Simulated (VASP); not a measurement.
MgSe: equation of state with PBE

Crystal: MgSe.

```xyz
2
Lattice="0.0000 2.9689 2.9689 2.9689 0.0000 2.9689 2.9689 2.9689 0.0000" Properties=species:S:1:pos:R:3 pbc="T T T"
Se    4.4534    4.4534    4.4534
Mg    0.0000    0.0000    0.0000
```

The cell comes from a database or a generator and needn't be the stable form of this composition.

| Property | Result |
| --- | --- |
| Program | VASP 6.6.1 |
| Task | equation of state |
| Functional | PBE |
| Potentials or basis | VASP PAW PBE potentials, release 64 (Se, Mg) |
| Cutoff | 520 eV |
| k mesh | 8 × 8 × 8 |
| Occupations | fermi-dirac, width 0.05 eV |
| Spin | no spin polarisation |
| Further INCAR settings | ALGO = Normal; EDIFF = 1e-07; NBANDS = 11 |

```yaml
Equilibrium_volume: 26.90 Å³/atom
Bulk_modulus: 45 GPa
Pressure_derivative_of_the_bulk_modulus: 4.1
```

Energy against volume, from the lowest point:
| volume (Å³/atom) | energy (meV/atom) |
| --- | --- |
| 24.600 | 32.28 |
| 25.123 | 18.51 |
| 25.646 | 8.79 |
| 26.170 | 2.74 |
| 26.693 | 0.00 |
| 27.216 | 0.27 |
| 27.740 | 3.25 |

All runs of the series together: 86 s on 1 thread of Intel(R) Xeon(R) Platinum 8488C (Sapphire Rapids) (shared host).
